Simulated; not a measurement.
Working through cell relaxations under several functionals of NbRh₃, space group Pm-3m

With the program's Python interface.

Notebook, run cell by cell (the value of a cell's last expression is shown):

```python
import dft as az
from ase import Atoms
import numpy as np
```

```python
def edges_and_angles(cell):
    cell = np.asarray(cell)
    a, b, c = np.linalg.norm(cell, axis=1)
    cosines = cell[1] @ cell[2] / (b * c), cell[0] @ cell[2] / (a * c), cell[0] @ cell[1] / (a * b)
    return (a, b, c, *np.degrees(np.arccos(cosines)))
```

```python
atoms = Atoms(
    ["Nb", "Rh", "Rh", "Rh"],
    scaled_positions=[
        [0.0, 0.0, 0.0],
        [0.0, 0.5, 0.5],
        [0.5, 0.0, 0.5],
        [0.5, 0.5, 0.0],
    ],
    cell=[
        [3.865, 0.0, 0.0],
        [0.0, 3.865, 0.0],
        [0.0, 0.0, 3.865],
    ],
    pbc=True,
)
xtal = az.Crystal.from_ase(atoms)
```

```python
calc = (
    xtal.calculation()
    .kpoints(spacing=0.29)
    .occupations("fermi_dirac", width=0.15)
    .relax(cell=True, max_steps=40)
)

levels = [("pbesol", "d3bj"), ("pbesol", "none"), ("blyp", "d3bj")]
print("level            a       b       c    alpha   beta  gamma  V/atom  steps")
for name, dispersion in levels:
    seen = []
    run = calc.functional(name, dispersion=dispersion).session().plan()
    out = run.execute(on_event=lambda e: seen.append(e) if e["event"] == "relax_step" else None)
    cell = out.lattice.cell_ang
    label = name if dispersion == "none" else f"{name}+{dispersion}"
    print("{:13s} {:7.4f} {:7.4f} {:7.4f} {:6.2f} {:6.2f} {:6.2f}".format(label, *edges_and_angles(cell)), f"{abs(np.linalg.det(cell)) / len(out.lattice.sites):7.3f} {len(seen):5d}")
```

    level            a       b       c    alpha   beta  gamma  V/atom  steps
    DeckWarning: basis.ecutwfc = 420 eV, auto-derived from the records' recommended cutoffs: set by Nb (normal level)
    pbesol+d3bj    3.8131  3.8131  3.8131  90.00  90.00  90.00  13.860     6
    pbesol         3.8474  3.8474  3.8474  90.00  90.00  90.00  14.238     5
    blyp+d3bj      3.8612  3.8612  3.8612  90.00  90.00  90.00  14.392     4

From smallest to largest: PBEsol+D3BJ (13.86 Å³ an atom, -4.0 % against the start), PBEsol (14.24 Å³ an atom, -1.4 % against the start) and BLYP+D3BJ (14.39 Å³ an atom, -0.3 % against the start). The spread is 3.8 % in volume.

Reading the output:
- Forces vanish by symmetry, so the ions can't move, and the end may be a saddle.
- BLYP and dispersion corrections can be off by several per cent in the lattices of metals, and by several GPa in the pressure at a fixed cell.
- For a metal this k-point mesh is coarse: on a finer one energies can move by several to tens of meV an atom and pressures by half a GPa or more, differences at one mesh by less.
- The structure is a deposited one; some such entries were measured under pressure or heat, so a shift against it needn't be the functional's error alone.
- Warnings are shown shortened and without file and line.
- The whole script took 31 s on 1 thread of Arm Neoverse V2 (shared host), peak memory 0.45 GiB.
